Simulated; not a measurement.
# LiIn: formation energy and pressure against volume per atom

Plane-wave density functional theory, PAW datasets, Gaussian smearing 0.05 eV: one cell in which all forces lie under 0.002 eV/angstrom; stress (xx yy zz yz xz xy) and pressure positive in compression; site moments are of spin alone; formation energy from the elements run alike, uncorrected. The results are calculated, by an electronic-structure code.

Cell of the first row (space group Fd-3m, No. 227):
```
CELL_PARAMETERS angstrom
0.00000 3.40430 3.40430
3.40430 0.00000 3.40430
3.40430 3.40430 0.00000
ATOMIC_POSITIONS crystal
Li 0.00000 0.00000 0.00000
Li 0.25000 0.25000 0.25000
In 0.50000 0.50000 0.50000
In 0.75000 0.75000 0.75000
```

Settings of every row: paw set soft_2; functional PBE; spin treatment none; moment partition spheres; spin axis none; wave cutoff 420 eV; k mesh 8x8x8; SCF start atoms; lower state search light; symmetry use detected.

Atom first moment, atom hubbard u: 0 on all atoms.

```csv
row,volume per atom (Å³),formation energy (eV per atom),pressure (GPa),energy above relaxed cell (meV per atom)
1,19.726,-0.2646,1.470,3.65
2,19.73,-0.2646,1.463,3.62
3,19.919,-0.2661,1.095,2.11
4,20.141,-0.2674,0.691,0.88
5,20.552,?,?,?
6,20.963,-0.2675,-0.625,0.77
7,21.374,-0.2651,-1.205,3.11
```

Question: what formation energy and pressure should row 5 give?

Worked fit of formation energy. Take u = (V_r/V)^(2/3) − 1 with V_r = 20.03 Å³ an atom, which is twice the finite (Eulerian) strain; such expansions in the strain, on which the Birch-Murnaghan equation of state is built, carry the rest volume and the bulk modulus. The shown rows have u = 0.01025, 0.01011, 0.00371, -0.00368, -0.0299, -0.04237. Least squares give formation energy = −0.26684 + 0.1705 × u + 4.985 × u² eV per atom; a straight line predicts inner rows, each left out in turn, worse (root mean square 0.0015 against 3.4e-05 eV per atom). All shown rows lie on it to the printed digit. The withheld row has u = -0.01701, so the fit gives −0.26684 + 0.1705 × (-0.01701) + 4.985 × (-0.01701)² = -0.2683 eV per atom.

The calculation gave -0.2682 eV per atom. The fit lies 0.0001 eV per atom (2.8 % of the column's range) below it, one unit of the last digit.

Worked fit of pressure. Take u = (V_r/V)^(2/3) − 1 with V_r = 20.03 Å³ an atom, which is twice the finite (Eulerian) strain; such expansions in the strain, on which the Birch-Murnaghan equation of state is built, carry the rest volume and the bulk modulus. The shown rows have u = 0.01025, 0.01011, 0.00371, -0.00368, -0.0299, -0.04237. Least squares give pressure = 0.89 + 54.811 × u + 167.55 × u² + 966 × u³ GPa; a parabola predicts inner rows, each left out in turn, worse (root mean square 0.0082 against 0.0034 GPa). The rows lie off it by 0.000, 0.001, -0.001, 0.000, 0.000, 0.000. The pressure vanishes at u = -0.0170, or V = 20.55 Å³ an atom, and there the bulk modulus at fixed shape and fractions is B = −V dP/dV = (2/3)(1 + u) dP/du = 32.7 GPa. The withheld row has u = -0.01701, so the fit gives 0.89 + 54.811 × (-0.01701) + 167.55 × (-0.01701)² + 966 × (-0.01701)³ = 0.001 GPa.

The calculation gave 0.003 GPa. The fit lies 0.002 GPa (57 % of the value, 0.075 % of the column's range) below it; its largest miss of a shown row is 0.001 GPa.

The other values of row 5: energy above relaxed cell 0 meV per atom.

Cost: 7 timed runs behind this (PBE single point; inputs of 4 atoms) took 1.6 to 2.1 s of wall time each (median 1.6 s), on 2 threads of Arm Neoverse V2. Launch command: `dft run input.yaml --threads 2 --pin off --max-ram 2662MiB --backend cpu --events-out ev --progress --plain --runs-dir out`. The hosts were shared with other jobs. The program was a development build.
